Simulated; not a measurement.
input.yaml

```yaml
crystal:
  lattice:
    - [2.2331635288, -6.1015290168, 0.1139074236]
    - [2.2331635288, 6.1015290168, -0.1139074236]
    - [0.0, -0.0826884392, 4.547997165]
  atoms:
    - { symbol: In, position: [0.393787623, 0.606212377, 0.775119727] }
    - { symbol: In, position: [0.6114969926, 0.3885030074, 0.2369065474] }
    - { symbol: Cl, position: [0.833240887, 0.166759113, 0.2616483707] }
    - { symbol: Cl, position: [0.1614744974, 0.8385255026, 0.726325355] }
basis:
  ecutwfc: 420
kpoints:
  mp_grid: { grid: [8, 8, 6] }
hamiltonian:
  xc: pbe
scf:
  occupations: { method: gaussian, width: 0.02 }
output:
  forces: true
  stress: true
  eigenvalues: true
```

Run as
```bash
dft run input.yaml --threads 1 --pin off --max-ram 1331MiB --backend cpu --events-out ev --progress --plain --runs-dir out
```

These are results of DFT PBE, scalar-relativistic, plane waves, PAW, not measurements.

From the run's log, abridged (final results; tables in files aren't shown):

```
SCF 1 converged in 6 iterations: F = -13357.977495 eV  dr2 = 8.08e-8
SCF converged after 6 iterations
Free energy (F): -13357.977495 eV
Harris-Foulkes:  -13357.977495 eV  (|F-HF|=2.49e-8)
Internal energy: -13357.977495 eV  (E = F + TS)
E sigma→0 (E₀):  -13357.977495 eV
Fermi energy:    5.235180 eV
--- Per-component energies (eV) ---
  E_band       = -200.102282
  E_kinetic    = 798.015433
  E_local      = -3142.503055  (includes V_loc(G=0)·N_el)
  E_nonlocal   = 788.890188
  E_hartree    = 1190.021007
  E_xc         = -645.726760
  E_vxc        = -442.378327  (∫ρ·V_xc dr)
  E_paw        = -9617.082998  (= ΣΔE_a)
  E_vpaw       = -582.175243  (= ΣTr[D̂ρ^β])
  E_aug_tail   = 0.000231  (compensation charges beyond the density's cutoff)
  E_ewald      = -2729.591542
  E_smearing   =  0.000000  (= −TS)
--- Forces (eV/Å), atoms counted from 1 ---
  atom   1  In     0.00000000     0.16044089    -0.05767768
  atom   2  In     0.00000000     0.01841659     0.06159886
  atom   3  Cl     0.00000000    -0.34431387    -0.12650320
  atom   4  Cl     0.00000000     0.16543986     0.12256947
--- Stress (GPa, compression-positive) ---
       -0.421057       0.000000       0.000000
        0.000000       0.971825       0.292942
        0.000000       0.292942      -0.326732
  P = ⅓ Tr σ = 0.0747 GPa (0.747 kbar)
--- Band table (eV; the first three rows and the last of 114) ---
  k-point 0: bands = ["-10.3811", "-10.1089", "-9.2969", "-9.2940", "-9.2655", "-9.2456", "-9.2372", "-9.1976", "-9.1840", "-9.1683", "-9.1244", "-8.9495", "0.1677", "0.3527", "0.8005", "1.2327", "1.3878", "2.0311", "2.1028", "3.8892", "8.2141", "8.5784", "8.5892", "9.6740"]
  k-point 1: bands = ["-10.3577", "-10.1003", "-9.2972", "-9.2886", "-9.2689", "-9.2478", "-9.2326", "-9.1975", "-9.1838", "-9.1671", "-9.1263", "-8.9661", "-0.0024", "0.1959", "0.7168", "1.4431", "1.4678", "2.0493", "2.3732", "3.8572", "7.6931", "8.4293", "8.4425", "9.3351"]
  k-point 2: bands = ["-10.3090", "-10.0832", "-9.2942", "-9.2806", "-9.2754", "-9.2525", "-9.2211", "-9.1969", "-9.1886", "-9.1651", "-9.1210", "-9.0077", "-0.3604", "-0.0879", "0.9486", "1.5777", "1.6638", "2.0549", "2.8679", "3.7103", "6.9114", "7.9574", "8.2487", "8.9909"]
  k-point 113: bands = ["-10.2666", "-10.0518", "-9.2831", "-9.2747", "-9.2512", "-9.2478", "-9.2040", "-9.2036", "-9.1843", "-9.1671", "-9.1609", "-9.0865", "-0.8129", "-0.6348", "1.7873", "1.9264", "1.9776", "2.0376", "3.3493", "3.6957", "6.4344", "6.6018", "8.6633", "8.8799"]
```

The run converged.

Time and hardware: the PBE single point behind this (4 atoms in its input) needed 52 s on one thread (processor not recorded). The program was a development build.
